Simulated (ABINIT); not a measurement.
# TiRh (Pm-3m) in ABINIT: convergence with cutoff

Aim: find how far cutoff must go before the results for TiRh settle, at PBE. This setting moves, with any that are tied to it; all else stays.

Everything below comes from runs of ABINIT 10.8.3 (patched build). Logs are shortened: lines on timing, memory, paths and dates and some standing lists are left out, and cuts for length are marked. The log counts tension as positive stress, the text compression.

### Step 1. Starting point

It takes space group Pm-3m (No. 221, cubic). Conventional cell: a = 3.115 Å, b = 3.115 Å, c = 3.115 Å, α = 90.00°, β = 90.00°, γ = 90.00°. Rh (site symmetry m-3m) is surrounded by 8 Ti at 2.70 Å. Around Ti (site symmetry m-3m) lie 8 Rh at 2.70 Å.

The cell comes from a database or a generator and needn't be the stable form of this composition.

### Step 2. With cutoff 14 Ha

Contents of run.abi:

```
# Pseudopotentials
pp_dirpath "./"
pseudos "Rh_ONCV_PBE-1.2.upf, Ti_ONCV_PBE-1.2.upf"

# Structure
acell 5.8868786029 5.8868786029 5.8868786029
rprim
     1.0000000000     0.0000000000     0.0000000000
     0.0000000000     1.0000000000     0.0000000000
     0.0000000000     0.0000000000     1.0000000000
ntypat 2
znucl 45 22
natom 2
typat 1 2
xcart
     0.0000000000     0.0000000000     0.0000000000
     1.5576010000     1.5576010000     1.5576010000 Angstrom

# Plane-wave basis
ecut 14.0

# k points
kptopt 1
ngkpt 9 9 9
nshiftk 1
shiftk 0.0 0.0 0.0

# Exchange and correlation
ixc 11

# Bands and occupations
nband 19
occopt 4
tsmear 0.1 eV

# SCF cycle
nstep 100
tolvrs 1.0e-10

# Output
iomode 3
prtwf 0
prtden 0
prteig 0
prtebands 0
```

Potentials or basis: SG15 NC PBE v1.2.

Started as:

```sh
$ abinit run.abi > log 2>&1
```

It took 8.6 s on 1 thread of Arm Neoverse V2, shared host; peak memory 0.06 GiB.

The run converged. Its results:

- Free energy: -4523.2189 eV
- Band gap on the k mesh: none (metal or under the smearing width)
- Valence electrons inside the program's atomic spheres: Rh 14.21; Ti 9.43

### Step 3. With cutoff 17.5 Ha

Changes to run.abi since step 2:

```diff
@@ -19,3 +19,3 @@
 # Plane-wave basis
-ecut 14.0
+ecut 17.5
```

Potentials or basis: SG15 NC PBE v1.2.

Started as:

```sh
$ abinit run.abi > log 2>&1
```

Run time: 13 s. Hardware: 1 thread of Arm Neoverse V2, shared host; peak memory 0.06 GiB.

The run converged. Its results:

```yaml
Free_energy: -4525.0014 eV
Band_gap_on_the_k_mesh: none (metal or under the smearing width)
Valence_electrons_inside_the_program's_atomic_spheres: Rh 14.16; Ti 9.46
```

### Step 4. With cutoff 21 Ha

Changes to run.abi since step 3:

```diff
@@ -19,3 +19,3 @@
 # Plane-wave basis
-ecut 17.5
+ecut 21.0
```

Started as:

```sh
$ abinit run.abi > log 2>&1
```

Run time: 18 s. Hardware: 1 thread of Arm Neoverse V2, shared host; peak memory 0.06 GiB.

It converged, with:

| Quantity | Value |
| --- | --- |
| Free energy | -4525.2421 eV |
| Band gap on the k mesh | none (metal or under the smearing width) |
| Valence electrons inside the program's atomic spheres | Rh 14.12; Ti 9.44 |

### Step 5. With cutoff 24.5 Ha

Changes to run.abi since step 4:

```diff
@@ -19,3 +19,3 @@
 # Plane-wave basis
-ecut 21.0
+ecut 24.5
```

Started as:

```sh
$ abinit run.abi > log 2>&1
```

Run time: 24 s. Hardware: 1 thread of Arm Neoverse V2, shared host; peak memory 0.07 GiB.

The run converged. Its results:

```
Free energy                                           : -4525.2703 eV
Band gap on the k mesh                                : none (metal or under the smearing width)
Valence electrons inside the program's atomic spheres : Rh 14.09; Ti 9.44
```

### Step 6. With cutoff 30 Ha

Changes to run.abi since step 5:

```diff
@@ -19,3 +19,3 @@
 # Plane-wave basis
-ecut 24.5
+ecut 30.0
```

Potentials or basis: SG15 NC PBE v1.2.

Started as:

```sh
$ abinit run.abi > log 2>&1
```

It took 30 s on 1 thread of Arm Neoverse V2, shared host; peak memory 0.07 GiB.

It converged, with:

```
Free energy                                           : -4525.2810 eV
Pressure                                              : -1.1 GPa
Band gap on the k mesh                                : none (metal or under the smearing width)
Valence electrons inside the program's atomic spheres : Rh 14.09; Ti 9.44
```

### Step 7. With cutoff 35 Ha

Changes to run.abi since step 6:

```diff
@@ -19,3 +19,3 @@
 # Plane-wave basis
-ecut 30.0
+ecut 35.0
```

Started as:

```sh
$ abinit run.abi > log 2>&1
```

Run time: 38 s. Hardware: 1 thread of Arm Neoverse V2, shared host; peak memory 0.08 GiB.

The run converged. Its results:

```yaml
Free_energy: -4525.2890 eV
Pressure: -1.0 GPa
Band_gap_on_the_k_mesh: none (metal or under the smearing width)
Valence_electrons_inside_the_program's_atomic_spheres: Rh 14.15; Ti 9.48
```

### Step 8. With cutoff 40 Ha

Changes to run.abi since step 7:

```diff
@@ -19,3 +19,3 @@
 # Plane-wave basis
-ecut 35.0
+ecut 40.0
```

Started as:

```sh
$ abinit run.abi > log 2>&1
```

Wall time 50 s (1 thread of Arm Neoverse V2, shared host); peak memory 0.08 GiB.

Results (log left out):

* Free energy: -4525.2902 eV
* Pressure: -0.9 GPa
* Band gap on the k mesh: none (metal or under the smearing width)
* Valence electrons inside the program's atomic spheres: Rh 14.13; Ti 9.47

### Step 9. With cutoff 47 Ha

Changes to run.abi since step 8:

```diff
@@ -19,3 +19,3 @@
 # Plane-wave basis
-ecut 40.0
+ecut 47.0
```

Potentials or basis: SG15 NC PBE v1.2.

Started as:

```sh
$ abinit run.abi > log 2>&1
```

Wall time 71 s (1 thread of Arm Neoverse V2, shared host); peak memory 0.1 GiB.

The run converged. Its results:

| Quantity | Value |
| --- | --- |
| Free energy | -4525.2906 eV |
| Pressure | -0.9 GPa |
| Band gap on the k mesh | none (metal or under the smearing width) |
| Valence electrons inside the program's atomic spheres | Rh 14.10; Ti 9.45 |

### Step 10. With cutoff 56 Ha

Changes to run.abi since step 9:

```diff
@@ -19,3 +19,3 @@
 # Plane-wave basis
-ecut 47.0
+ecut 56.0
```

Potentials or basis: SG15 NC PBE v1.2.

Started as:

```sh
$ abinit run.abi > log 2>&1
```

run.abo:

```text
.Version 10.8.3 of ABINIT
 Symmetries : space group Pm -3 m (#221); Bravais cP (primitive cubic)
================================================================================
 Values of the parameters that define the memory need of the present run
     intxc =       0    ionmov =       0      iscf =       7    lmnmax =       6
     lnmax =       6     mgfft =      40  mpssoang =       3    mqgrid =    3001
     natom =       2  nloc_mem =       1    nspden =       1   nspinor =       1
    nsppol =       1      nsym =      48    n1xccc =       0    ntypat =       2
    occopt =       4   xclevel =       2
       mpw =        4108          nfft =       64000          nkpt =          35
================================================================================
================================================================================

--------------------------------------------------------------------------------
------------- Echo of variables that govern the present computation ------------
--------------------------------------------------------------------------------
 -outvars: echo values of preprocessed input variables --------
            acell      5.8868786029E+00  5.8868786029E+00  5.8868786029E+00 Bohr
              amu      1.02905500E+02  4.78800000E+01
             ecut      5.60000000E+01 Hartree
              ixc          11
         kptrlatt        9    0    0      0    9    0      0    0    9
          kptrlen      5.29819074E+01
            natom           2
            nband          19
            ngfft          40      40      40
             nkpt          35
            nstep         100
             nsym          48
           ntypat           2
           occopt           4
           prtden           0
        prtebands           0
           prteig           0
            prtwf           0
          spgroup         221
           tolvrs      1.00000000E-10
           tsmear      3.67493222E-03 Hartree
            typat      1  2
           xangst      0.0000000000E+00  0.0000000000E+00  0.0000000000E+00
                       1.5576009989E+00  1.5576009989E+00  1.5576009989E+00
            xcart      0.0000000000E+00  0.0000000000E+00  0.0000000000E+00
                       2.9434393015E+00  2.9434393015E+00  2.9434393015E+00
             xred      0.0000000000E+00  0.0000000000E+00  0.0000000000E+00
                       5.0000000000E-01  5.0000000000E-01  5.0000000000E-01
            znucl       45.00000   22.00000

================================================================================

 chkinp: Checking input parameters for consistency.

================================================================================
== DATASET  1 ==================================================================

--- !DatasetInfo
iteration_state: {dtset: 1, }
dimensions: {natom: 2, nkpt: 35, mband: 19, nsppol: 1, nspinor: 1, nspden: 1, mpw: 4108, }
cutoff_energies: {ecut:  56.0, pawecutdg:  -1.0, }
electrons: {nelect:   2.90000000E+01, charge:   0.00000000E+00, occopt:   4.00000000E+00, tsmear:   3.67493222E-03, }
meta: {optdriver: 0, ionmov: 0, optcell: 0, iscf: 7, paral_kgb: 0, }
...

 Exchange-correlation functional for the present dataset will be:
  GGA: Perdew-Burke-Ernzerhof functional - ixc=11
  J.P.Perdew, K.Burke, M.Ernzerhof, PRL 77, 3865 (1996)

 Real(R)+Recip(G) space primitive vectors, cartesian coordinates (Bohr,Bohr^-1):
 R(1)=  5.8868786  0.0000000  0.0000000  G(1)=  0.1698693  0.0000000  0.0000000
 R(2)=  0.0000000  5.8868786  0.0000000  G(2)=  0.0000000  0.1698693  0.0000000
 R(3)=  0.0000000  0.0000000  5.8868786  G(3)=  0.0000000  0.0000000  0.1698693
 Unit cell volume ucvol=  2.0401178E+02 bohr^3
 Angles (23,13,12)=  9.00000000E+01  9.00000000E+01  9.00000000E+01 degrees

 getcut: wavevector=  0.0000  0.0000  0.0000  ngfft=  40  40  40
         ecut(hartree)=     56.000   => boxcut(ratio)=   2.01705

--- Pseudopotential description ------------------------------------------------
- pspini: atom type   1  psp file is ./Rh_ONCV_PBE-1.2.upf
12 -101130 2 -1 602                           pspcod,pspxc,lmax,lloc,mmax
     nproj     2     2     2

- pspini: atom type   2  psp file is ./Ti_ONCV_PBE-1.2.upf
12 -101130 2 -1 602                           pspcod,pspxc,lmax,lloc,mmax
     nproj     2     2     2

   1.52968161E+03                                ecore*ucvol(ha*bohr**3)
--------------------------------------------------------------------------------

================================================================================

--- !BeginCycle
iteration_state: {dtset: 1, }
solver: {iscf: 7, nstep: 100, nline: 4, wfoptalg: 0, }
tolerances: {tolvrs: 1.00E-10, }
...

     iter   Etot(hartree)      deltaE(h)  residm     vres2
 ETOT  1  -165.99830360368    -1.660E+02 1.653E-01 1.585E+03
 ETOT  2  -157.74977682996     8.249E+00 6.529E-02 5.504E+04
 ETOT  3  -166.23173853096    -8.482E+00 3.567E-02 4.272E+02
 ETOT  4  -166.27725644803    -4.552E-02 3.908E-02 1.674E+02
 ETOT  5  -166.28797871589    -1.072E-02 1.740E-03 9.199E+01
 ETOT  6  -166.29994133523    -1.196E-02 1.163E-03 9.480E+00
 ETOT  7  -166.30133875536    -1.397E-03 7.455E-04 1.602E-01
 ETOT  8  -166.30136404269    -2.529E-05 2.077E-03 1.157E-02
 ETOT  9  -166.30136469430    -6.516E-07 6.928E-04 1.102E-02
 ETOT 10  -166.30136635750    -1.663E-06 1.740E-03 1.480E-05
 ETOT 11  -166.30136636446    -6.960E-09 4.000E-04 1.559E-06
 ETOT 12  -166.30136636521    -7.561E-10 9.134E-04 4.232E-07
 ETOT 13  -166.30136636533    -1.134E-10 1.726E-04 7.629E-10
 ETOT 14  -166.30136636533    -1.734E-12 3.707E-04 2.644E-09
 ETOT 15  -166.30136636533    -3.098E-12 6.491E-05 3.817E-11

 At SCF step   15       vres2   =  3.82E-11 < tolvrs=  1.00E-10 =>converged.

 Cartesian components of stress tensor (hartree/bohr^3)
  sigma(1 1)=  2.98936808E-05  sigma(3 2)=  0.00000000E+00
  sigma(2 2)=  2.98936808E-05  sigma(3 1)=  0.00000000E+00
  sigma(3 3)=  2.98936808E-05  sigma(2 1)=  0.00000000E+00

--- !ResultsGS
iteration_state: {dtset: 1, }
comment   : Summary of ground state results
lattice_vectors:
- [  5.8868786,   0.0000000,   0.0000000, ]
- [  0.0000000,   5.8868786,   0.0000000, ]
- [  0.0000000,   0.0000000,   5.8868786, ]
lattice_lengths: [   5.88688,    5.88688,    5.88688, ]
lattice_angles: [ 90.000,  90.000,  90.000, ] # degrees, (23, 13, 12)
lattice_volume:   2.0401178E+02
convergence: {deltae: -3.098E-12, res2:  3.817E-11, residm:  6.491E-05, diffor: null, }
etotal    :  -1.66301366E+02
entropy   :   0.00000000E+00
fermie    :   4.34908589E-01
cartesian_stress_tensor: # hartree/bohr^3
- [  2.98936808E-05,   0.00000000E+00,   0.00000000E+00, ]
- [  0.00000000E+00,   2.98936808E-05,   0.00000000E+00, ]
- [  0.00000000E+00,   0.00000000E+00,   2.98936808E-05, ]
pressure_GPa:  -8.7950E-01
xred      :
- [  0.0000E+00,   0.0000E+00,   0.0000E+00, Rh]
- [  5.0000E-01,   5.0000E-01,   5.0000E-01, Ti]
cartesian_forces: # hartree/bohr
- [ -0.00000000E+00,  -0.00000000E+00,  -0.00000000E+00, ]
- [ -0.00000000E+00,  -0.00000000E+00,  -0.00000000E+00, ]
force_length_stats: {min:   0.00000000E+00, max:   0.00000000E+00, mean:   0.00000000E+00, }
...

 Integrated electronic density in atomic spheres:
 ------------------------------------------------
 Atom  Sphere_radius  Integrated_density
    1        2.00000         14.09958770
    2        2.00000          9.45111613
================================================================================

 ----iterations are completed or convergence reached----

 Mean square residual over all n,k,spin=   19.473E-08; max=  64.910E-06
 reduced coordinates (array xred) for    2 atoms
       0.000000000000      0.000000000000      0.000000000000
       0.500000000000      0.500000000000      0.500000000000
 rms dE/dt=  0.0000E+00; max dE/dt=  0.0000E+00; dE/dt below (all hartree)
    1       0.000000000000      0.000000000000      0.000000000000
    2       0.000000000000      0.000000000000      0.000000000000

 cartesian coordinates (angstrom) at end:
    1      0.00000000000000     0.00000000000000     0.00000000000000
    2      1.55760099894689     1.55760099894689     1.55760099894689

 cartesian forces (hartree/bohr) at end:
    1     -0.00000000000000    -0.00000000000000    -0.00000000000000
    2     -0.00000000000000    -0.00000000000000    -0.00000000000000
 frms,max,avg= 0.0000000E+00 0.0000000E+00   0.000E+00  0.000E+00  0.000E+00 h/b

 cartesian forces (eV/Angstrom) at end:
    1     -0.00000000000000    -0.00000000000000    -0.00000000000000
    2     -0.00000000000000    -0.00000000000000    -0.00000000000000
 frms,max,avg= 0.0000000E+00 0.0000000E+00   0.000E+00  0.000E+00  0.000E+00 e/A
 length scales=  5.886878602900  5.886878602900  5.886878602900 bohr
              =  3.115201997894  3.115201997894  3.115201997894 angstroms
 Fermi (or HOMO) energy (hartree) =   0.43491   Average Vxc (hartree)=  -0.47412
 Eigenvalues (hartree) for nkpt=  35  k points:
 kpt#   1, nband= 19, wtk=  0.00137, kpt=  0.0000  0.0000  0.0000 (reduced coord)
  -2.46715   -1.68365   -1.28549   -1.28549   -1.28549   -0.80674   -0.80674   -0.80674
   0.15930    0.24504    0.24504    0.34756    0.34756    0.34756    0.46177    0.46177
   0.52244    0.52244    0.52244
      occupation numbers for kpt#   1
   2.00000    2.00000    2.00000    2.00000    2.00000    2.00000    2.00000    2.00000
   2.00000    2.00000    2.00000    2.00000    2.00000    2.00000    0.00000    0.00000
   0.00000    0.00000    0.00000
 prteigrs : prtvol=0 or 1, do not print more k-points.

--- !EnergyTerms
iteration_state     : {dtset: 1, }
comment             : Components of total free energy in Hartree
kinetic             :  5.66368148708472E+01
hartree             :  3.04266918758014E+01
xc                  : -1.81609466304601E+01
Ewald energy        : -1.32136212526971E+02
psp_core            :  7.49800638377681E+00
local_psp           : -1.05251688079833E+02
non_local_psp       : -5.31385750266373E+00
internal            : -1.66301191609503E+02
'-kT*entropy'       : -1.74755828619469E-04
total_energy        : -1.66301366365332E+02
total_energy_eV     : -4.52529071340144E+03
band_energy         : -1.67554745598435E+01
...

 Cartesian components of stress tensor (hartree/bohr^3)
  sigma(1 1)=  2.98936808E-05  sigma(3 2)=  0.00000000E+00
  sigma(2 2)=  2.98936808E-05  sigma(3 1)=  0.00000000E+00
  sigma(3 3)=  2.98936808E-05  sigma(2 1)=  0.00000000E+00

-Cartesian components of stress tensor (GPa)         [Pressure= -8.7950E-01 GPa]
- sigma(1 1)=  8.79502453E-01  sigma(3 2)=  0.00000000E+00
- sigma(2 2)=  8.79502453E-01  sigma(3 1)=  0.00000000E+00
- sigma(3 3)=  8.79502453E-01  sigma(2 1)=  0.00000000E+00

== END DATASET(S) ==============================================================
================================================================================

 -outvars: echo values of variables after computation  --------
            acell      5.8868786029E+00  5.8868786029E+00  5.8868786029E+00 Bohr
           etotal     -1.6630136637E+02
            fcart     -0.0000000000E+00 -0.0000000000E+00 -0.0000000000E+00
                      -0.0000000000E+00 -0.0000000000E+00 -0.0000000000E+00
           strten      2.9893680780E-05  2.9893680780E-05  2.9893680780E-05
                       0.0000000000E+00  0.0000000000E+00  0.0000000000E+00
           xangst      0.0000000000E+00  0.0000000000E+00  0.0000000000E+00
                       1.5576009989E+00  1.5576009989E+00  1.5576009989E+00
             xred      0.0000000000E+00  0.0000000000E+00  0.0000000000E+00
                       5.0000000000E-01  5.0000000000E-01  5.0000000000E-01
 Calculation completed.
```

It took 83 s on 1 thread of Arm Neoverse V2, shared host; peak memory 0.11 GiB.

Results:

| Item | Value |
| --- | --- |
| Free energy | -4525.2907 eV |
| Pressure | -0.9 GPa |
| Band gap on the k mesh | none (metal or under the smearing width) |
| Valence electrons inside the program's atomic spheres | Rh 14.10; Ti 9.45 |

### Step 11. Result

```tsv
cutoff	energy less the tightest run (meV/atom)	SCF cycles	CPU time (s)	peak memory (GiB)
14 Ha	1035.90	13	8.6	0.06
17.5 Ha	144.65	13	13	0.06
21 Ha	24.32	13	18	0.06
24.5 Ha	10.18	13	24	0.07
30 Ha	4.87	14	30	0.07
35 Ha	0.86	14	38	0.08
40 Ha	0.24	14	50	0.08
47 Ha	0.04	15	71	0.1
56 Ha	0.00	15	83	0.11
```

Against the tightest run, the energy stays within 1 meV/atom from 35 Ha on. The tightest run that finished is the yardstick and may itself not be fully converged.
